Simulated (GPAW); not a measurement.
Al3Cu2 in GPAW: convergence with bands over the usual count

Crystal: Al3Cu2.

```xyz
5
Lattice="4.0920 0.0000 0.0000 -2.0460 3.5437 0.0000 0.0000 0.0000 4.9928" Properties=species:S:1:pos:R:3 pbc="T T T"
Cu    2.0460    1.1812    0.8013
Cu    0.0000    2.3625    4.1915
Al    2.0460    1.1812    3.2457
Al    0.0000    2.3625    1.7471
Al    0.0000    0.0000    0.0000
```

The cell comes from a database or a generator and needn't be the stable form of this composition.

| Property | Result |
| --- | --- |
| Program | GPAW 26.7.0 |
| Task | convergence study |
| Functional | PBE |
| Potentials or basis | GPAW PAW data sets (gpaw-data 1.2.1) |
| Cutoff | 600 eV |
| Basis | pw |
| k mesh | 5 × 5 × 4 |
| Occupations | fermi-dirac, width 0.05 eV |
| Spin | no spin polarisation |

These are the settings of the first run; the series varies bands over the usual count, with any setting tied to it.

Hardware: 1 thread of Intel(R) Xeon(R) Platinum 8488C (Sapphire Rapids) (shared host).

| bands over the usual count | energy less the tightest run, at zero smearing (meV/atom) | SCF cycles | CPU time (s) | peak memory (GiB) |
| --- | --- | --- | --- | --- |
| 0.72 | 0.00 | 12 | 27 | 0.18 |
| 0.8 | 0.00 | 12 | 22 | 0.18 |
| 0.9 | 0.00 | 12 | 24 | 0.18 |
| 1 | 0.00 | 12 | 25 | 0.19 |
| 1.3 | 0.00 | 12 | 30 | 0.19 |
| 1.7 | 0.00 | 12 | 41 | 0.2 |
| 2.5 | 0.00 | 12 | 59 | 0.22 |

Against the tightest run, the energy stays within 1 meV/atom from 0.72 on. The tightest run that finished is the yardstick and may itself not be fully converged.

Caveat, for the tightest run too: the k mesh is coarse.
